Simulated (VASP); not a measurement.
Write the native input for VASP 6.6.1 that does the following.

- Task: relaxation of cell and atoms
- Functional: r2SCAN
- Potentials or basis: VASP PAW PBE potentials, release 64 (C, S, O)
- Cutoff: 600 eV
- k mesh: 7 × 7 × 7
- Occupations: gaussian, width 0.03 eV
- Spin: no spin polarisation
- Target pressure: 2.7 GPa
- Further INCAR settings: ALGO = Normal; EDIFF = 1e-07; IBRION = 2; EDIFFG = -0.005; NSW = 90; ISIF = 3
- Target pressure: 2.7 GPa

The structure of CSO lies in POSCAR:

```
CSO                                     
1.0
    2.8238478397      1.6303493105      1.8785197524
   -2.8238478397      1.6303493105      1.8785197524
   -0.0000000000     -3.2606986208      1.8785197524
  C               S               O             
     1     1     1
Direct
     0.7990824388606595    0.7990824388606595    0.7990824388606609
     0.5248216865043785    0.5248216865043785    0.5248216865043802
     0.0062958746349599    0.0062958746349599    0.0062958746349565
```

The cell comes from a database or a generator and needn't be the stable form of this composition.

The input as run:

INCAR

```
SYSTEM = CSO
PREC = Accurate
ENCUT = 600
EDIFF = 1E-7
ISMEAR = 0
SIGMA = 0.03
LREAL = .FALSE.
LASPH = .TRUE.
NELM = 80
ALGO = Normal
ISIF = 3
LWAVE = .FALSE.
LCHARG = .FALSE.
METAGGA = R2SCAN
LMIXTAU = .TRUE.
IBRION = 2
NSW = 90
EDIFFG = -0.005
PSTRESS = 27.0
KPAR = 2
```

KPOINTS

```
regular mesh
0
G
  7 7 7
  0 0 0
```

Potentials or basis: VASP PAW PBE potentials, release 64 (C, S, O).

Run with:

```sh
$ cat potpaw_PBE.64/C/POTCAR potpaw_PBE.64/S/POTCAR potpaw_PBE.64/O/POTCAR > POTCAR
$ mpirun -np 2 vasp_std > vasp.out
```

Results of the run:

```yaml
Relaxed_volume: 17.25 Å³/atom
Relaxed_cell: a = 3.760 Å, b = 3.760 Å, c = 3.760 Å, α = 97.26°, β = 97.26°, γ = 97.26°
Space_group_after_relaxing_to_0.05_Å: R3m (No. 160)
Energy_change_on_relaxing_the_enthalpy_is_what_falls: +0.7 meV/atom
Ionic_steps: 7
Pressure_after_relaxing: 2.7 GPa
Band_gap_on_the_k_mesh: 4.73 eV, indirect (least direct gap 4.85 eV)
```

Caveat: the cell is relaxed towards a set pressure, so the enthalpy falls and the energy may rise; the standard files for N, O and F lose accuracy on very short bonds; the PAW data sets were made with another functional, which shifts forces and pressure a little; an odd mesh through Γ misses points on the zone boundary, where band edges often lie.

Wall time 2.4 min on 2 MPI ranks on Intel(R) Xeon(R) 6975P-C (Granite Rapids), on a shared host, peak memory 0.17 GiB a rank.
